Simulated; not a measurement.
The system is CaZn.

```xyz
2
Lattice="3.9182 0.0000 0.0000 -1.9591 3.3932 0.0000 0.0000 0.0000 4.3306" Properties=species:S:1:pos:R:3 pbc="T T T"
Zn    1.9591    1.1311    2.1653
Ca    0.0000    0.0000    0.0000
```

The cell comes from a database or a generator and needn't be the stable form of this composition.

| Quantity | Value |
| --- | --- |
| Program | unnamed code |
| Task | single point |
| Functional | PBE |
| Potentials or basis | built-in PAW |
| Cutoff | 420 eV (not typed: the program's choice for these potentials) |
| k mesh | 8 × 8 × 6 |
| Occupations | fermi-dirac, width 0.05 eV |
| Spin | no spin polarisation |

On this cell: pressure -0.3 GPa; largest force under 0.003 eV/Å; band gap on the k mesh none (metal or under the smearing width).

The same run follows on a disturbed copy (atoms moved at random, drawn with an rms of 0.05 Å):

```
Zn Ca
1.0
     3.91817    0.00000    0.00000
    -1.95909    3.39323    0.00000
     0.00000    0.00000    4.33063
Zn Ca
1 1
Cartesian
  1.9731 1.1821 2.1593
  0.0461 0.0344 0.0170
```

**Question.** What does the disturbed cell give?

**Answer.** The energy (extrapolated to zero smearing) moves by +0.9 meV/atom; pressure -0.3 GPa; largest force 0.085 eV/Å; band gap on the k mesh none (metal or under the smearing width).

Forces on the atoms (eV/Å):
```
Zn   0.055 -0.028  0.058
Ca  -0.055  0.028 -0.058
```

Stress tensor (GPa, compression positive):
```
-0.04  0.21  0.01
 0.21  0.17 -0.01
 0.01 -0.01 -0.90
```

Run times: of two timed runs behind this (PBE single point; inputs of 2 atoms), the shorter needed 1.9 s of wall time and the longer 11 s, on 2 threads of Arm Neoverse V1. Launch command: `dft run input.yaml --threads 2 --pin off --max-ram 5120MiB --backend cpu --events-out ev --progress --plain --runs-dir out`. The hosts were shared, and the program was a development build.
